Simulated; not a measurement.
# NbInS2: convergence and cost, part 2 of 2

The task, for NbInS2: sweep the occupation rule and width.

DFT PBE, scalar-relativistic, plane waves, PAW.

**12. Occupation rule and width set to cold 0.02 eV**

input.yaml reads:

```yaml
crystal:
  lattice:
    - [3.3388606147, 0.0, 0.0]
    - [-1.6694303073, 2.891538112, 0.0]
    - [0.0, 0.0, 8.74560753]
  atoms:
    - { symbol: Nb, position: [0.6666666667, 0.3333333333, 0.5] }
    - { symbol: In, position: [0.3333333333, 0.6666666667, 0.0] }
    - { symbol: S, position: [0.3333333333, 0.6666666667, 0.67894648] }
    - { symbol: S, position: [0.3333333333, 0.6666666667, 0.32105352] }
basis:
  ecutwfc: 420
kpoints:
  mp_grid: { grid: [15, 15, 6] }
hamiltonian:
  xc: pbe
scf:
  occupations: { method: cold, width: 0.02 }
output:
  forces: true
  stress: true
  eigenvalues: true
```

The program printed (excerpt; [...] marks lines left out):

```text
Warning: RAYON_NUM_THREADS=2 ignored (pool sized by the plan → 2); use --threads N
[...]
Pseudopotentials: kind: paw
Pseudopotential: Nb, paw, valence charge 13, recommended cutoff 420 eV (normal), Nb.paw
Pseudopotential: In, paw, valence charge 13, recommended cutoff 420 eV (normal), In.paw
Pseudopotential: S, paw, valence charge 6, recommended cutoff 420 eV (normal), S.paw
Functional definition: PBE
[...]
Crystal: 4 atoms, lattice volume = 84.434 Å³
Basis set: ecut = 420 eV, 1685 PW (Γ), exchange–correlation on 48×48×120 points (8 copies of the dense FFT grid, shifted against one another)
Bands: 23, of which v1, the nominal top of the filled ones, is band 19 counted from 1 (18 counted from 0)
Symmetry: 12 space group operations
Space group: P-6m2 (ITA 187), of the structure as read, at distance tolerance 4.4e-5 Å
k-points: 108 of 1350 (time reversal used)
[...]
SCF converged after 7 iterations
Stability not checked: this state was not tested for a lower state beside it, because cold or Methfessel-Paxton smearing, or corrected tetrahedra, fill the levels in a way that the test cannot read (fill_not_monotonic; see scf.lower_state_search)
Free energy (F): -11957.891208 eV
[...]
E sigma→0 (E₀):  -11957.891252 eV
Entropy (-TS):   0.000132 eV (0.033 meV/atom)
Fermi energy:    9.903666 eV
[...]
--- Forces (eV/Å), atoms counted from 1 ---
  atom   1  Nb    -0.00000000     0.00000000     0.00000000
  atom   2  In    -0.00000000     0.00000000     0.00000000
  atom   3  S     -0.00000000     0.00000000    -0.15933601
  atom   4  S     -0.00000000     0.00000000     0.15933601
[...]
--- Stress (GPa, compression-positive) ---
       -0.262857       0.000000      -0.000000
        0.000000      -0.262857      -0.000000
       -0.000000      -0.000000       0.850035
  P = ⅓ Tr σ = 0.1081 GPa (1.081 kbar)
--- Band table (eV; the first three rows and the last of 108) ---
[... band rows left out ...]
[...]
```

Run time: 4.9 s. Hardware: 2 threads of an x86-64 CPU, shared host; peak memory 0.51 GiB.

Result: -2989.4728 eV/atom at zero smearing, pressure 0.11 GPa, largest force 0.159 eV/Å and no gap on the mesh.

**13. Occupation rule and width set to cold 0.1 eV**

input.yaml: that of step 12 with these lines changed.

```diff
@@ -17,3 +17,3 @@
 scf:
-  occupations: { method: cold, width: 0.02 }
+  occupations: { method: cold, width: 0.1 }
 output:
```

The program printed (excerpt; [...] marks lines left out):

```text
[...]
SCF converged after 8 iterations
Stability not checked: this state was not tested for a lower state beside it, because cold or Methfessel-Paxton smearing, or corrected tetrahedra, fill the levels in a way that the test cannot read (fill_not_monotonic; see scf.lower_state_search)
Free energy (F): -11957.891382 eV
[...]
E sigma→0 (E₀):  -11957.891207 eV
Entropy (-TS):   -0.000525 eV (-0.131 meV/atom)
Fermi energy:    9.914690 eV
[...]
--- Forces (eV/Å), atoms counted from 1 ---
  atom   1  Nb    -0.00000000     0.00000000     0.00000000
  atom   2  In    -0.00000000     0.00000000     0.00000000
  atom   3  S     -0.00000000     0.00000000    -0.15511731
  atom   4  S     -0.00000000     0.00000000     0.15511731
[...]
--- Stress (GPa, compression-positive) ---
       -0.230160       0.000000      -0.000000
        0.000000      -0.230160      -0.000000
       -0.000000      -0.000000       0.710114
  P = ⅓ Tr σ = 0.0833 GPa (0.833 kbar)
--- Band table (eV; the first three rows and the last of 108) ---
  k-point 0: bands = ["-45.1271", "-21.2644", "-21.0668", "-21.0668", "-4.8523", "-4.6112", "-4.6112", "-4.4305", "-4.4305", "-4.1408", "-3.1516", "2.0405", "5.2742", "6.3695", "7.2030", "7.2030", "8.1580", "8.1580", "10.6924", "12.4271", "12.4271", "12.4765", "12.4765"]
[...]
```

Run time: 4.7 s. Hardware: 2 threads of an x86-64 CPU, shared host; peak memory 0.51 GiB.

Result: -2989.4728 eV/atom at zero smearing, pressure 0.08 GPa, largest force 0.155 eV/Å and no gap on the mesh.

**14. Occupation rule and width set to tetrahedron**

input.yaml: that of step 13 with these lines changed.

```diff
@@ -17,3 +17,3 @@
 scf:
-  occupations: { method: cold, width: 0.1 }
+  occupations: { method: tetrahedron }
 output:
```

The program printed (excerpt; [...] marks lines left out):

```text
Warning: output.forces, output.stress, relax.cell or npt_langevin: where a Kohn–Sham band that disperses or a degenerate level is filled in part under the method tetrahedron, the forces or the stress that this run publishes need not agree with its energy (scf.occupations.method in the [...]
Warning: RAYON_NUM_THREADS=2 ignored (pool sized by the plan → 2); use --threads N
[...]
Pseudopotentials: kind: paw
Pseudopotential: Nb, paw, valence charge 13, recommended cutoff 420 eV (normal), Nb.paw
Pseudopotential: In, paw, valence charge 13, recommended cutoff 420 eV (normal), In.paw
Pseudopotential: S, paw, valence charge 6, recommended cutoff 420 eV (normal), S.paw
Functional definition: PBE
[...]
Crystal: 4 atoms, lattice volume = 84.434 Å³
Basis set: ecut = 420 eV, 1685 PW (Γ), exchange–correlation on 48×48×120 points (8 copies of the dense FFT grid, shifted against one another)
Bands: 23, of which v1, the nominal top of the filled ones, is band 19 counted from 1 (18 counted from 0)
Symmetry: 12 space group operations
[...]
SCF iter   8: F=-11957.893071 eV  HF=-11957.893071 eV  |F-HF|=2.45e-9  |Δ(HF+E_count)|=   8.70e-7  Δρ=2.29e-6  dr2=4.93e-9  ethr=2.63e-10  ⟨swp⟩=4.0  Hψ=8682  notcnv=0
[...]
SCF converged after 8 iterations
Stability not checked: this state was not tested for a lower state beside it, because cold or Methfessel-Paxton smearing, or corrected tetrahedra, fill the levels in a way that the test cannot read (fill_not_monotonic; see scf.lower_state_search)
Free energy (F): -11957.893071 eV
[...]
E sigma→0 (E₀):  -11957.893071 eV
Entropy (-TS):   -0.000007 eV (-0.002 meV/atom)
Fermi energy:    9.927181 eV
[...]
--- Forces (eV/Å), atoms counted from 1 ---
  atom   1  Nb    -0.00000000     0.00000000     0.00000000
  atom   2  In    -0.00000000     0.00000000     0.00000000
  atom   3  S     -0.00000000     0.00000000    -0.14228539
  atom   4  S     -0.00000000     0.00000000     0.14228539
[...]
--- Stress (GPa, compression-positive) ---
       -0.241570       0.000000      -0.000000
        0.000000      -0.241570      -0.000000
       -0.000000      -0.000000       0.616344
  P = ⅓ Tr σ = 0.0444 GPa (0.444 kbar)
--- Band table (eV; the first three rows and the last of 108) ---
[... band rows left out ...]
[...]
```

It took 4.9 s on 2 threads of an x86-64 CPU, shared host; peak memory 0.5 GiB.

This run gives -2989.4733 eV/atom at zero smearing, pressure 0.04 GPa, largest force 0.142 eV/Å and no gap on the mesh. The log warns that forces and stress under tetrahedra may miss the energy's slope.

**15. Summary: the occupation rule and width**

Energies are per atom, extrapolated to zero smearing, and count from the base run (15×15×6 mesh through Γ, Gaussian smearing of 0.1 eV). Pressure is positive in compression.

| rule, width (eV) | ΔE (meV/atom) | ΔF, free energy (meV/atom) | pressure (GPa) | largest change of a force component (eV/Å) | SCF cycles | CPU time |
| --- | --- | --- | --- | --- | --- | --- |
| Gaussian 0.1 | 0.00 | 0.00 | 0.10 | 0.000 | 8 | 11 s |
| Gaussian 0.01 | 0.05 | 1.08 | 0.11 | 0.000 | 7 | 8.8 s |
| Gaussian 0.05 | 0.07 | 0.82 | 0.10 | 0.003 | 8 | 9 s |
| Gaussian 0.2 | -0.16 | -2.97 | 0.15 | 0.014 | 7 | 11 s |
| Fermi–Dirac 0.01 | 0.05 | 1.02 | 0.11 | 0.001 | 7 | 9.1 s |
| Fermi–Dirac 0.02 | 0.06 | 0.80 | 0.10 | 0.003 | 8 | 9.2 s |
| Methfessel–Paxton 0.01 | 0.05 | 1.09 | 0.12 | 0.003 | 7 | 8.6 s |
| Methfessel–Paxton 0.05 | 0.07 | 1.11 | 0.11 | 0.002 | 8 | 9.4 s |
| Methfessel–Paxton 0.2 | -0.06 | 0.90 | 0.09 | 0.002 | 8 | 11 s |
| Methfessel–Paxton 0.3 | -0.23 | 0.81 | 0.08 | 0.010 | 8 | 12 s |
| cold 0.02 | 0.04 | 1.09 | 0.11 | 0.001 | 7 | 9.4 s |
| cold 0.1 | 0.05 | 1.04 | 0.08 | 0.003 | 8 | 8.9 s |
| tetrahedron | -0.42 | 0.62 | 0.04 | 0.016 | 8 | 9.5 s |

CPU times come from a shared host, so they are rough.

**16. Outcome**

What follows sums up all 2 parts.

```
                                       quantity                          value
largest energy shift, occupation rule and width  -0.42 meV/atom at tetrahedron
```

In words: The free energy moves by up to 2.97 meV/atom (Gaussian 0.2), the energy extrapolated to zero width by up to 0.42. For the widths that shift F most, the extrapolation takes out most of the shift. In a metal, forces and stress under tetrahedra need not match the slope of their energy.
